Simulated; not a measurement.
All numbers below come from DFT PBE, scalar-relativistic, plane waves, PAW. All cells share a 420 eV cutoff and Γ-centred k meshes spaced at most about 0.3 Å⁻¹ (about 0.25 or finer for metals, 2π included). No spin polarisation.

These are static total energies at zero pressure.

Two relaxed structures of CaBi2:

A.

```
CELL_PARAMETERS angstrom
2.40418 -8.61699 0.00000
2.40418 8.61699 0.00000
0.00000 0.00000 4.56901
ATOMIC_POSITIONS crystal
Ca 0.90117 0.09883 0.25000
Ca 0.09883 0.90117 0.75000
Bi 0.56543 0.43457 0.25000
Bi 0.43457 0.56543 0.75000
Bi 0.25755 0.74245 0.25000
Bi 0.74245 0.25755 0.75000
```

B.

```
CELL_PARAMETERS angstrom
-2.86669 2.96853 3.24045
2.86669 -2.96853 3.24045
2.86669 2.96853 -3.24045
ATOMIC_POSITIONS crystal
Ca 0.00000 0.00000 0.00000
Bi 0.26342 0.76342 0.50000
Bi 0.73658 0.23658 0.50000
```

Question: Which is lower in energy, and by how much?

Answer: A is lower, by 239 meV/atom. A has space group Cmcm (No. 63), 31.6 Å³/atom and no gap on its mesh; B has space group Immm (No. 71), 36.8 Å³/atom and no gap. Counting all near atoms (those within 1.25 times the shortest distance at each site; a plus sign parts nearer from farther groups; a slash parts the counts of unlike sites), A has Ca 10+2, Bi 6+4/12 and B has Ca 8, Bi 6. The denser one is the lower, and pressure would at first widen the difference. In A, Ca is surrounded by 10 Bi at 3.37–3.71 Å and 2 Ca at 4.10 Å; Bi on its first site has 2 Bi at 3.21 Å, 4 Ca at 3.37 Å, 2 Ca at 3.71 Å, 2 Bi at 3.81 Å and 2 Bi at 4.09 Å; Bi on its second site is surrounded by 4 Bi at 3.33 Å, 4 Ca at 3.45–3.56 Å, 2 Bi at 3.81 Å and 2 Bi at 4.09 Å. In B, around Ca lie 8 Bi at 3.34 Å; Bi is surrounded by 1 Bi at 3.07 Å, 4 Ca at 3.34 Å and 1 Bi at 3.41 Å. Origin: A, reached from a Materials Project cell; B, invented.

Spin–orbit coupling, which can matter for Bi, is left out. Cells relaxed within their symmetry can be saddle points.
